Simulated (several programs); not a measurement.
**Many methods on one cell: MgSiP2 (I-42d)**

MgSiP2 (started from an entry of an open crystallographic database), relaxed with r2SCAN in the unnamed code, was computed with several methods. It is tetragonal, I-42d (No. 122); conventional cell a = 5.720 Å, c = 10.201 Å, 20.86 Å³ an atom. Around Mg lie 4 P at 2.54 Å; around Si lie 4 P at 2.25 Å; around P lie 2 Si at 2.25 Å and 2 Mg at 2.54 Å. No spin polarisation and no zero-point or thermal motion.

```cif
data_structure
_symmetry_space_group_name_H-M 'I-42d'
_symmetry_Int_Tables_number 122
_cell_length_a 5.7198
_cell_length_b 5.7198
_cell_length_c 10.2009
_cell_angle_alpha 90.000
_cell_angle_beta 90.000
_cell_angle_gamma 90.000
_cell_volume 333.74
loop_
_atom_site_label
_atom_site_type_symbol
_atom_site_symmetry_multiplicity
_atom_site_Wyckoff_symbol
_atom_site_fract_x
_atom_site_fract_y
_atom_site_fract_z
_atom_site_occupancy
Mg1 Mg 4 b 0.50000 0.50000 0.00000 1
Si1 Si 4 a 0.00000 0.00000 0.00000 1
P1 P 8 d 0.20731 0.25000 0.12500 1
```

Gaps and times are for a single point on this cell; volume and bulk modulus come from each method's own relaxation or energy curve at fixed shape, which is too stiff where a cell has free coordinates or axes. Times are rough, from shared hosts (Arm Neoverse V2; NVIDIA H100 80GB HBM3), and each method has its own mesh and cell size. A double dagger marks a value from a curve with shape and coordinates held. PM6 (MOPAC), PM7 (MOPAC), GFN1-xTB (tblite), GFN2-xTB (tblite) treat a cluster of cells at its zone centre, which samples few k points: where these miss a band edge, the gap comes out too large for that reason alone. Gaps from k meshes are read at a limited set of points (mesh, symmetry points, PBE's band edges), so each method's own least gap may be somewhat smaller. xTB and the PM methods were fitted mostly to molecules, and can miss a solid's gap by electronvolts. Minimal bases can be far off for gaps. Times of the plane-wave ladder aren't listed, since it ran on unlike processors and cards. GLLB-SC's gap includes the derivative discontinuity. d marks a direct gap, i an indirect one (no mark: not told apart), a dash a value that wasn't computed or didn't pass its checks.

```
                              method              kind  gap (eV)  own volume (Å³/atom)  bulk modulus (GPa)  atoms computed  processor time
light PBE (260 eV and a coarse mesh)  light plane-wave    1.35 d                     –                   –               8           2.3 s
                   GFN1-xTB (tblite)     tight binding      2.01                20.80‡                 83‡         cluster               –
                   GFN2-xTB (tblite)     tight binding      2.43                21.26‡                 65‡         cluster               –
                         PM7 (MOPAC)    semi-empirical      3.69                     –                   –         cluster               –
                         PM6 (MOPAC)    semi-empirical      6.51                     –                   –         cluster               –
                                 PBE         semilocal    1.35 d                 21.19                 75‡               8               –
                      PBE/SZV (CP2K)       small basis    2.40 d                     –                   –               8               –
                                PBE0            hybrid    2.67 d                     –                   –               8               –
                              r2SCAN         semilocal    1.62 d                 20.86                 83‡               8               –
                     PBE/DZVP (CP2K)       small basis    1.44 d                     –                   –               8               –
                               HSE06            hybrid    2.00 d                     –                   –               8               –
                      GLLB-SC (GPAW)   model potential      2.49                     –                   –               8               –
```

Against HSE06 (2.00 eV) and with closed or daggered gaps left aside, the nearest gap at the points sampled is that of GFN1-xTB (tblite) (+0.01 eV) and the farthest that of PM6 (MOPAC) (+4.51 eV). HSE06 is only a yardstick of convenience, and nearness to it can be luck.

Volumes against r2SCAN's: PBE +1.6 %.
